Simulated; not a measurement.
# CsHgBr3: further runs on the relaxed cell

One table from this session's results is given with a row withheld; the runs are named, their logs left out.

Method: DFT r2SCAN, scalar-relativistic, plane waves, PAW.

2 further runs of the same task are left out: 2 set aside as unsound or not needed.

### The system as given

It takes space group Pm-3m (No. 221, cubic). The conventional cell has a = 5.602 Å, b = 5.602 Å, c = 5.602 Å, α = 90.00°, β = 90.00°, γ = 90.00°. Around Cs (site symmetry m-3m) lie 12 Br at 3.96 Å. Hg (site symmetry m-3m) is surrounded by 6 Br at 2.80 Å. Around Br (site symmetry 4/mmm) lie 2 Hg at 2.80 Å and 4 Cs at 3.96 Å.

Structure file:

```
Cs Hg Br
1.0
     5.60174    0.00000    0.00000
     0.00000    5.60174    0.00000
     0.00000    0.00000    5.60174
Cs Hg Br
1 1 3
Direct
  0.00000 0.00000 0.00000
  0.50000 0.50000 0.50000
  0.00000 0.50000 0.50000
  0.50000 0.00000 0.50000
  0.50000 0.50000 0.00000
```

It is the result of an earlier relaxation at this level (volume 35.16 Å³/atom; gap on the mesh: none (metal)).

Set-up of the first run:

The input, input.yaml:

```yaml
crystal:
  lattice:
    - [5.6017397167, 0.0, 0.0]
    - [0.0, 5.6017397167, 0.0]
    - [0.0, 0.0, 5.6017397167]
  atoms:
    - { symbol: Cs, position: [0.0, 0.0, 0.0] }
    - { symbol: Hg, position: [0.5, 0.5, 0.5] }
    - { symbol: Br, position: [0.0, 0.5, 0.5] }
    - { symbol: Br, position: [0.5, 0.0, 0.5] }
    - { symbol: Br, position: [0.5, 0.5, 0.0] }
basis:
  ecutwfc: 500
kpoints:
  mp_grid: { grid: [6, 6, 6] }
  band_path:
    path:
      - [[0.0, 0.0, 0.0], [0.0, 0.5, 0.0], [0.5, 0.5, 0.0], [0.0, 0.0, 0.0], [0.5, 0.5, 0.5], [0.0, 0.5, 0.0]]
      - [[0.5, 0.5, 0.5], [0.5, 0.5, 0.0]]
    npoints: 14
hamiltonian:
  xc: r2scan
scf:
  occupations: { method: gaussian, width: 0.1 }
  n_extra_bands: 12
output:
  forces: true
  stress: true
  eigenvalues: true
  populations: true
  dos: { projected: true, de: 0.02, nscf_kmesh: { grid: [9, 9, 9] } }
  bader: true
  write_density: true
  write_potential: true
  elf: true
  volumetric_format: npy
```

Started as:

```sh
dft run input.yaml --threads 1 --pin off --max-ram 2560MiB --backend cpu --events-out ev --progress --plain --runs-dir out
```

Among the steps run: Electronic structure at the relaxed geometry; The cell as listed, for comparison; The cell scaled to 0.97 of its volume; Volume × 1.03; The cell scaled to 0.94 of its volume; The cell scaled to 1.06 of its volume; The cell scaled to 0.91 of its volume; Volume × 1.10; Point at V/V0 = 0.88.

One of the session's tables, all rows but one given; the rest of the session is left out.

It belongs to the step «Fit of the equation of state». 

```
volume (Å³/atom)  energy above the lowest point (meV/atom)  pressure (GPa)
          30.937                                      56.9            4.93
          31.992                                      29.9            3.34
          33.047                                      12.4            2.01
          34.101                                         ?               ?
          35.156                                       0.0           -0.01
          36.211                                       2.6           -0.77
          37.265                                       9.8           -1.41
          38.672                                      25.2           -2.08
```

Q: Estimate the row for volume (Å³/atom) = 34.101 from the others.

Worked estimate for «energy above the lowest point (meV/atom)». A straight line through the neighbours (33.047, 12.4) and (35.156, 0.0) gives 12.4 + (0.0 − 12.4) × (34.101 − 33.047) / (35.156 − 33.047) = 6.2; a parabola fitted to 4 rows on both sides gives 2.9.

The run gave: energy above the lowest point (meV/atom): 2.9; pressure (GPa): 0.91. In «energy above the lowest point (meV/atom)» the line misses by +3.3 and the parabola by 0.0.

Wall times with 5 atoms in the input, where recorded: r2SCAN single point (9 runs), 14 to 93 s each; r2SCAN cell relaxation, 44 s. They ran on one thread of Arm Neoverse V1. The times give a sense of scale, and aren't a controlled comparison. The hosts were shared, so the times are rough. The program was a development build.
